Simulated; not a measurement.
# Ni3C: one cell, many SCF starts, part 2 of 2

Is Ni3C magnetic at this level, in which order, and do all starts find it? Single-point runs from several starts follow. The cell (8 atoms) is Ni₃C in its deposited structure (space group R-3c). Source: COD entry 1528750, which need not be the ambient phase.

DFT PBEsol, PAW, plane waves, scalar-relativistic. Earlier steps stand in the parts before.

**9. Opposed moments ++-+-+, plain SCF**

The COD entry's cell or inner coordinates are ideal or old and differ from later refinements, so a difference from it is no clean test against experiment.

The input, input.yaml:

```yaml
crystal:
  lattice:
    - [2.27650137, 1.31433868, 4.30667]
    - [-2.27650137, 1.31433868, 4.30667]
    - [0.0, -2.62867736, 4.30667]
  atoms:
    - { symbol: Ni, position: [0.0833, 0.4167, 0.75], spin: 2.0 }
    - { symbol: Ni, position: [0.75, 0.0833, 0.4167], spin: 2.0 }
    - { symbol: Ni, position: [0.4167, 0.75, 0.0833], spin: -2.0 }
    - { symbol: Ni, position: [0.9167, 0.5833, 0.25], spin: 2.0 }
    - { symbol: Ni, position: [0.25, 0.9167, 0.5833], spin: -2.0 }
    - { symbol: Ni, position: [0.5833, 0.25, 0.9167], spin: 2.0 }
    - { symbol: C, position: [0.5, 0.5, 0.5] }
    - { symbol: C, position: [0.0, 0.0, 0.0] }
magnetization:
  spin_polarized: true
hamiltonian:
  xc: pbesol
  pseudopotentials: { kind: paw }
basis:
  ecutwfc: 420
kpoints:
  mp_grid: { grid: [5, 5, 5] }
scf:
  occupations: { method: fermi_dirac, width: 0.1 }
  lower_state_search: "off"
output:
  forces: true
  stress: true
```

Output (excerpt; [...] marks lines left out):

```text
[... 11 lines as in an earlier run ...]
Space group: Cc (ITA 9), of the structure as read, at distance tolerance 4.3e-5 Å
Magnetic group: BNS 9.37 (UNI 44), of the structure as read, at distance tolerance 4.3e-5 Å
[... 9 lines as in an earlier run ...]
Starting moments: Σ|m| = 12 μB on 6 of 8 sites
[... 2 lines as in an earlier run ...]
[...]
SCF iter   1: F=—  HF=-35320.713513 eV  |F-HF|=—  |Δ(HF+E_count)|=         —  Δρ=1.70e-1 (↑1.59e-1 ↓1.70e-1)  dr2=3.38e0  dr2_m=1.79e1  M=1.275 μB ∫|m|=4.387 μB  β_m=0.30  ethr=2.92e-3  ⟨swp⟩=1.9  Hψ=26157  notcnv=0
[...]
[... 2 lines as in an earlier run ...]
[...]
SCF iter  17: F=-35323.154816 eV  HF=-35323.154816 eV  |F-HF|=2.01e-8  |Δ(HF+E_count)|=   1.09e-9  Δρ=3.14e-6 (↑3.14e-6 ↓2.78e-6)  dr2=1.96e-8  dr2_m=4.19e-11  M=-0.000 μB ∫|m|=0.000 μB  ethr=1.07e-11  ⟨swp⟩=2.0  Hψ=16589  notcnv=0
WARN: the starting moments were not kept: the SCF closed with an absolute magnetisation of 7.2e-6 μB, where they sum to 12 μB in size (6 sites). That is at most 0.1 of that sum. Measured as dr2_m measures the in/out step, that magnetisation stands 2.6e-11 eV from none, at or under the [...]
SCF converged after 17 iterations
Magnetization: -0.0000 μB (58.0000 up, 58.0000 down)
Absolute magnetization: 0.0000 μB (∫|ρ↑−ρ↓|, with the PAW one-centre terms)
Spin contamination: 0.0000 ħ² per cell (⟨S²⟩ above its minimum at these occupations)
[...]
Free energy (F): -35323.154816 eV
[...]
E sigma→0 (E₀):  -35323.069273 eV
Entropy (-TS):   -0.171087 eV (-21.386 meV/atom)
Fermi energy:    17.247500 eV
[... 31 lines left out: energy terms, forces, stress ...]
```

Wall time 44 s (2 threads of an Arm CPU, shared host); peak memory 0.6 GiB.

This is the state of step 2 again (non-magnetic), after 17 iterations.

**10. A moment on one site alone, plain SCF**

The input, input.yaml:

```yaml
crystal:
  lattice:
    - [2.27650137, 1.31433868, 4.30667]
    - [-2.27650137, 1.31433868, 4.30667]
    - [0.0, -2.62867736, 4.30667]
  atoms:
    - { symbol: Ni, position: [0.0833, 0.4167, 0.75] }
    - { symbol: Ni, position: [0.75, 0.0833, 0.4167] }
    - { symbol: Ni, position: [0.4167, 0.75, 0.0833] }
    - { symbol: Ni, position: [0.9167, 0.5833, 0.25] }
    - { symbol: Ni, position: [0.25, 0.9167, 0.5833], spin: 2.0 }
    - { symbol: Ni, position: [0.5833, 0.25, 0.9167] }
    - { symbol: C, position: [0.5, 0.5, 0.5] }
    - { symbol: C, position: [0.0, 0.0, 0.0] }
magnetization:
  spin_polarized: true
hamiltonian:
  xc: pbesol
  pseudopotentials: { kind: paw }
basis:
  ecutwfc: 420
kpoints:
  mp_grid: { grid: [5, 5, 5] }
scf:
  occupations: { method: fermi_dirac, width: 0.1 }
  lower_state_search: "off"
output:
  forces: true
  stress: true
```

Output (excerpt; [...] marks lines left out):

```text
[... 12 lines as in an earlier run ...]
Magnetic group: BNS 5.13 (UNI 20), of the structure as read, at distance tolerance 4.3e-5 Å
[... 9 lines as in an earlier run ...]
Starting moments: Σ|m| = 2 μB on 1 of 8 sites
[... 2 lines as in an earlier run ...]
SCF iter   1: F=—  HF=-35323.595263 eV  |F-HF|=—  |Δ(HF+E_count)|=         —  Δρ=7.84e-2 (↑7.84e-2 ↓7.28e-2)  dr2=4.52e0  dr2_m=2.23e0  M=0.790 μB ∫|m|=1.032 μB  β_m=0.30  ethr=3.10e-3  ⟨swp⟩=5.1  Hψ=16344  notcnv=0  defer=168
[...]
[... 1 line as in an earlier run ...]
[...]
spin-set hold released at iteration 5 (the charge has settled, or the pull on large starting moments outlasts its swing): the magnetisation degrees of freedom join the quasi-Newton model from the next iteration; the mixer history was flushed
[...]
SCF iter  21: F=-35323.154816 eV  HF=-35323.154816 eV  |F-HF|=1.66e-9  |Δ(HF+E_count)|=   1.82e-9  Δρ=1.04e-6 (↑1.04e-6 ↓6.50e-7)  dr2=1.71e-9  dr2_m=4.06e-11  M=0.000 μB ∫|m|=0.000 μB  ethr=1.14e-11  ⟨swp⟩=2.0  Hψ=16787  notcnv=0
WARN: the starting moments were not kept: the SCF closed with an absolute magnetisation of 9.4e-6 μB, where they sum to 2 μB in size (1 site). That is at most 0.1 of that sum. Measured as dr2_m measures the in/out step, that magnetisation stands 3.9e-11 eV from none, at or under the [...]
SCF converged after 21 iterations
Magnetization: 0.0000 μB (58.0000 up, 58.0000 down)
Absolute magnetization: 0.0000 μB (∫|ρ↑−ρ↓|, with the PAW one-centre terms)
Spin contamination: 0.0000 ħ² per cell (⟨S²⟩ above its minimum at these occupations)
[...]
Free energy (F): -35323.154816 eV
[...]
E sigma→0 (E₀):  -35323.069272 eV
Entropy (-TS):   -0.171087 eV (-21.386 meV/atom)
Fermi energy:    17.247518 eV
[... 31 lines left out: energy terms, forces, stress ...]
```

Run time: 47 s. Hardware: 2 threads of an Arm CPU, shared host; peak memory 0.57 GiB.

The run ends in the same state as step 2 (non-magnetic); it took 21 iterations.

**11. Parallel moments, Broyden mixing, no switch to direct minimisation**

The input, input.yaml:

```yaml
crystal:
  lattice:
    - [2.27650137, 1.31433868, 4.30667]
    - [-2.27650137, 1.31433868, 4.30667]
    - [0.0, -2.62867736, 4.30667]
  atoms:
    - { symbol: Ni, position: [0.0833, 0.4167, 0.75], spin: 2.0 }
    - { symbol: Ni, position: [0.75, 0.0833, 0.4167], spin: 2.0 }
    - { symbol: Ni, position: [0.4167, 0.75, 0.0833], spin: 2.0 }
    - { symbol: Ni, position: [0.9167, 0.5833, 0.25], spin: 2.0 }
    - { symbol: Ni, position: [0.25, 0.9167, 0.5833], spin: 2.0 }
    - { symbol: Ni, position: [0.5833, 0.25, 0.9167], spin: 2.0 }
    - { symbol: C, position: [0.5, 0.5, 0.5] }
    - { symbol: C, position: [0.0, 0.0, 0.0] }
magnetization:
  spin_polarized: true
hamiltonian:
  xc: pbesol
  pseudopotentials: { kind: paw }
basis:
  ecutwfc: 420
kpoints:
  mp_grid: { grid: [5, 5, 5] }
scf:
  occupations: { method: fermi_dirac, width: 0.1 }
  lower_state_search: "off"
  algorithm: density_mixing
  mixing: { algorithm: broyden, beta: 0.3 }
output:
  forces: true
  stress: true
```

Output (excerpt; [...] marks lines left out):

```text
[... 22 lines as in an earlier run ...]
Starting moments: Σ|m| = 12 μB on 6 of 8 sites
[... 3 lines as in an earlier run ...]
SCF iter   1: F=—  HF=-35320.470048 eV  |F-HF|=—  |Δ(HF+E_count)|=         —  Δρ=1.94e-1 (↑1.50e-1 ↓1.94e-1)  dr2=3.22e0  dr2_m=2.01e1  M=3.294 μB ∫|m|=4.080 μB  β_m=0.41  ethr=2.78e-3  ⟨swp⟩=1.4  Hψ=12827  notcnv=0
[...]
[... 2 lines as in an earlier run ...]
[...]
SCF iter  18: F=-35323.154816 eV  HF=-35323.154816 eV  |F-HF|=8.95e-10  |Δ(HF+E_count)|=   1.75e-9  Δρ=7.50e-7 (↑7.50e-7 ↓5.30e-7)  dr2=3.23e-10  dr2_m=1.04e-10  M=-0.000 μB ∫|m|=0.000 μB  ethr=1.00e-12  ⟨swp⟩=1.5  Hψ=6940  notcnv=0
WARN: the starting moments were not kept: the SCF closed with an absolute magnetisation of 6.9e-5 μB, where they sum to 12 μB in size (6 sites). That is at most 0.1 of that sum. Measured as dr2_m measures the in/out step, that magnetisation stands 2.0e-9 eV from none, at or under the [...]
this state was not tested for a lower state beside it, because the mixer in use, unlike msr1, does not test its closes by its own steps (another_mixer; see scf.mixing.algorithm and scf.lower_state_search)
SCF converged after 18 iterations
Magnetization: -0.0001 μB (58.0000 up, 58.0000 down)
Absolute magnetization: 0.0001 μB (∫|ρ↑−ρ↓|, with the PAW one-centre terms)
Spin contamination: 0.0000 ħ² per cell (⟨S²⟩ above its minimum at these occupations)
[...]
Free energy (F): -35323.154816 eV
[...]
E sigma→0 (E₀):  -35323.069272 eV
Entropy (-TS):   -0.171088 eV (-21.386 meV/atom)
Fermi energy:    17.247521 eV
[... 31 lines left out: energy terms, forces, stress ...]
```

It took 12 s on 2 threads of an Arm CPU, shared host; peak memory 0.49 GiB.

The run ends in the same state as step 2 (non-magnetic); it took 18 iterations.

**12. Parallel moments, spin not held back in the first iterations, no switch to direct minimisation**

Edit input.yaml of step 11 so:

```diff
@@ -27,3 +27,3 @@
   algorithm: density_mixing
-  mixing: { algorithm: broyden, beta: 0.3 }
+  mixing: { spin_hold: "off" }
 output:
```

Output (excerpt; [...] marks lines left out):

```text
[... 22 lines as in an earlier run ...]
Starting moments: Σ|m| = 12 μB on 6 of 8 sites
[... 2 lines as in an earlier run ...]
[...]
SCF iter   1: F=—  HF=-35320.421465 eV  |F-HF|=—  |Δ(HF+E_count)|=         —  Δρ=1.92e-1 (↑1.46e-1 ↓1.92e-1)  dr2=3.25e0  dr2_m=1.93e1  M=3.226 μB ∫|m|=3.855 μB  β_m=0.30  ethr=2.80e-3  ⟨swp⟩=1.4  Hψ=12827  notcnv=0
[...]
[... 1 line as in an earlier run ...]
[...]
SCF iter  12: F=-35323.154816 eV  HF=-35323.154816 eV  |F-HF|=3.64e-11  |Δ(HF+E_count)|=  5.09e-11  Δρ=1.95e-7 (↑1.95e-7 ↓1.83e-7)  dr2=6.45e-11  dr2_m=6.97e-13  M=-0.000 μB ∫|m|=0.000 μB  ethr=1.00e-12  ⟨swp⟩=1.0  Hψ=5975  notcnv=0
WARN: the starting moments were not kept: the SCF closed with an absolute magnetisation of 1.2e-6 μB, where they sum to 12 μB in size (6 sites). That is at most 0.1 of that sum. Measured as dr2_m measures the in/out step, that magnetisation stands 4.8e-13 eV from none, at or under the [...]
SCF converged after 12 iterations
Magnetization: -0.0000 μB (58.0000 up, 58.0000 down)
Absolute magnetization: 0.0000 μB (∫|ρ↑−ρ↓|, with the PAW one-centre terms)
Spin contamination: 0.0000 ħ² per cell (⟨S²⟩ above its minimum at these occupations)
[...]
Free energy (F): -35323.154816 eV
[...]
E sigma→0 (E₀):  -35323.069272 eV
Entropy (-TS):   -0.171087 eV (-21.386 meV/atom)
Fermi energy:    17.247520 eV
[... 31 lines left out: energy terms, forces, stress ...]
```

It took 9.1 s on 2 threads of an Arm CPU, shared host; peak memory 0.49 GiB.

This is the state of step 2 again (non-magnetic), after 12 iterations.

**13. Comparing the starts**

| step | iterations | state | moments of Ni1 Ni2 Ni3 Ni4 Ni5 Ni6 (μB) | total (μB) | gap (eV) | pressure (GPa) | above lowest (meV/atom) |
| --- | --- | --- | --- | --- | --- | --- | --- |
| 2 | 10 | 1 | 0.00 0.00 0.00 0.00 0.00 0.00 | 0.00 | none | -2.4 | 0.0 |
| 3 | 18 | 1 | 0.00 0.00 0.00 0.00 0.00 0.00 | 0.00 | none | -2.4 | 0.0 |
| 4 | 7 | 1 | 0.00 0.00 0.00 0.00 0.00 0.00 | 0.00 | none | -2.4 | 0.0 |
| 5 | 14 | 1 | 0.00 0.00 0.00 0.00 0.00 0.00 | 0.00 | none | -2.4 | 0.0 |
| 6 | 15 | 1 | 0.00 0.00 0.00 0.00 0.00 0.00 | 0.00 | none | -2.4 | 0.0 |
| 7 | 16 | 1 | 0.00 0.00 0.00 0.00 0.00 0.00 | 0.00 | none | -2.4 | 0.0 |
| 8 | 17 | 1 | 0.00 0.00 0.00 0.00 0.00 0.00 | 0.00 | none | -2.4 | 0.0 |
| 9 | 17 | 1 | 0.00 0.00 0.00 0.00 0.00 0.00 | 0.00 | none | -2.4 | 0.0 |
| 10 | 21 | 1 | 0.00 0.00 0.00 0.00 0.00 0.00 | 0.00 | none | -2.4 | 0.0 |
| 11 | 18 | 1 | 0.00 0.00 0.00 0.00 0.00 0.00 | 0.00 | none | -2.4 | 0.0 |
| 12 | 12 | 1 | 0.00 0.00 0.00 0.00 0.00 0.00 | 0.00 | none | -2.4 | 0.0 |

States are numbered from the lowest. Starts by step: 2 parallel moments, plain SCF; 3 opposed moments +-+-+-, plain SCF; 4 no spin polarisation; 5 spin on, no moments given (the program may seed its own), plain SCF; 6 opposed moments +-++-+, plain SCF; 7 parallel moments scaled by 0.1, plain SCF; 8 moments ++++++ scaled by 0.65, plain SCF; 9 opposed moments ++-+-+, plain SCF; 10 a moment on one site alone, plain SCF; 11 parallel moments, Broyden mixing, no switch to direct minimisation; 12 parallel moments, spin not held back in the first iterations, no switch to direct minimisation.

The 11 runs of this session took 3.7 min in all, from 2.8 s to 49 s each.

Decimal logarithm of the largest residual (eV) by iteration, counted through all cycles of a run (7 of the 11 runs):

| iteration | step 2 | step 3 | step 4 | step 5 | step 6 | step 7 | step 12 |
| --- | --- | --- | --- | --- | --- | --- | --- |
| 1 | 1.3 | 1.3 | -0.8 | 0.3 | 1.2 | 0.6 | 1.3 |
| 2 | 1.1 | 1.1 | -2.0 | 0.0 | 1.0 | 0.1 | 1.1 |
| 3 | 0.3 | 0.8 | -2.9 | 1.2 | 0.9 | -0.5 | 0.4 |
| 4 | -0.8 | 0.5 | -4.3 | 0.8 | 0.5 | -1.4 | -0.9 |
| 5 | -1.5 | -0.5 | -5.2 | 0.3 | -0.8 | -1.5 | -1.5 |
| 6 | -2.6 | -1.2 | -6.4 | -0.4 | -1.5 | -1.7 | -2.6 |
| 7 | -3.8 | -2.3 | -7.3 | -1.6 | -2.5 | -1.8 | -3.8 |
| 9 | -6.6 | -2.3 | - | -3.7 | -4.5 | -2.1 | -6.6 |
| 10 | -7.7 | -4.0 | - | -3.4 | -5.2 | -2.9 | -7.7 |
| 12 | - | -4.1 | - | -6.8 | -6.1 | -5.2 | -10.2 |
| 13 | - | -5.3 | - | -7.0 | -6.6 | -6.5 | - |
| 15 | - | -6.2 | - | - | -9.3 | -9.0 | - |
| 16 | - | -7.0 | - | - | - | -10.1 | - |
| 18 | - | -7.8 | - | - | - | - | - |

**14. Outcome**

The summary covers parts 1 to 2.

```
                      quantity                     value
               distinct states  1 from 11 converged runs
lowest state from plain starts              non-magnetic
                  total moment          0.00 μB per cell
             gap on the k-mesh                      none
                      pressure                  -2.4 GPa
                 largest force                0.236 eV/Å
```

11 runs converged, all to one state. Spin polarisation gains nothing here: every starting moment dies out. The search isn't exhaustive: larger magnetic cells and non-collinear orders weren't tried.
